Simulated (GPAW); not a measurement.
Runs of GPAW 26.7.0 on Fe. It takes space group Im-3m (No. 229, cubic). The conventional cell has a = 2.886 Å, b = 2.886 Å, c = 2.886 Å, α = 90.00°, β = 90.00°, γ = 90.00°. Around Fe (site symmetry m-3m) lie 8 Fe at 2.50 Å. 

```csv
task,level,potentials or basis,cell,smearing,eigensolver,optimizer,fmax,max steps,convergence,gap on the mesh (eV),pressure (GPa),moment (μB),relaxed volume (Å³/atom)
single point,PBE,"GPAW PAW data sets (gpaw-data 1.2.1), pw",as given,gaussian 0.013 eV,-,-,-,-,-,none,-8.0,2.25,-
single point,PBE,"GPAW PAW data sets (gpaw-data 1.2.1), pw",as given,gaussian 0.028 eV,-,-,-,-,-,none,-7.9,2.25,-
single point,PBE,"GPAW PAW data sets (gpaw-data 1.2.1), pw",as given,gaussian 0.019 eV,-,-,-,-,-,none,-8.0,2.25,-
relaxation of cell and atoms,BLYP,"PAW data sets generated in the run's folder for this functional, pw",relaxed,fermi-dirac 0.05 eV,davidson,LBFGS,0.02 eV/Å,40,density=1e-05 forces=0.0001,none,0.1,(a),11.78
single point,PBE,"GPAW PAW data sets (gpaw-data 1.2.1), pw",as given,gaussian 0.026 eV,-,-,-,-,-,none,-7.9,2.25,-
single point,PBE,"GPAW PAW data sets (gpaw-data 1.2.1), pw",as given,gaussian 0.014 eV,-,-,-,-,-,none,-8.0,2.25,-
relaxation of cell and atoms,PBE+D3(BJ),"GPAW PAW data sets (gpaw-data 1.2.1), pw",relaxed,fermi-dirac 0.05 eV,-,BFGS,0.01 eV/Å,40,density=1e-05 forces=0.0001,none,-0.1,(b),(d)
relaxation of cell and atoms,RPBE+D4,"the program's PAW data sets (release 1.2.1) made for this functional, pw",relaxed,fermi-dirac 0.05 eV,-,BFGS,0.05 eV/Å,60,density=1e-05 forces=0.0001,none,-0.2,2.13,11.27
band structure,r2SCAN,"GPAW PAW data sets (gpaw-data 1.2.1), pw",as given,fermi-dirac 0.05 eV,-,-,-,-,-,-,-2.6,(c),-
relaxation of cell and atoms,PBEsol+D4,"PAW data sets generated in the run's folder for this functional, pw",relaxed,fermi-dirac 0.05 eV,-,FIRE,0.05 eV/Å,60,density=1e-05 forces=0.0001,none,0.6,2.05,-
relaxation of cell and atoms,RPBE+D3(BJ),"the program's PAW data sets (release 1.2.1) made for this functional, pw",relaxed to 5 GPa,fermi-dirac 0.05 eV,-,LBFGS,0.01 eV/Å,60,density=1e-05 forces=0.0001,none,5.0,2.01,-
relaxation of cell and atoms,revPBE+D4,"the program's PAW data sets (release 1.2.1) made for this functional, pw",relaxed to 1 GPa,fermi-dirac 0.05 eV,-,FIRE,0.01 eV/Å,60,density=1e-05 forces=0.0001,none,1.1,2.11,-
```

Alike in all rows: spin collinear, ferromagnetic start; k mesh 13 × 13 × 13; cutoff (eV) 600.

**Question.** Estimate the missing entries.

**Answer.** (a) 2.14; (b) 2.09; (c) 2.65; (d) 11.15.

Caveats: each step starts from the last one's moments, so a moment once lost doesn't come back (some runs); the real-space grid changes only in steps as the cell moves (some runs); pairwise dispersion overbinds metals, which lowers pressure and volume (some runs); the PAW data sets were made with another functional, which shifts forces and pressure a little (some runs); the volume moved by -10 % from the deposited cell, more than functionals usually miss (some runs).

A gap of «none» marks a metal or a gap under the smearing width.

Cost: 12 timed runs behind this needed 22 s to 5.1 min of wall time each (median 64 s), on one thread of Arm Neoverse V1. Of these: PBE single point (5 runs), 22 to 25 s each; BLYP cell relaxation, 54 s; RPBE+D4 cell relaxation, 83 s; RPBE+D3(BJ) cell relaxation, 87 s; r2SCAN band structure, 98 s; revPBE+D4 cell relaxation, 5.1 min. This isn't a like-for-like benchmark. The hosts were shared, so the times are rough.
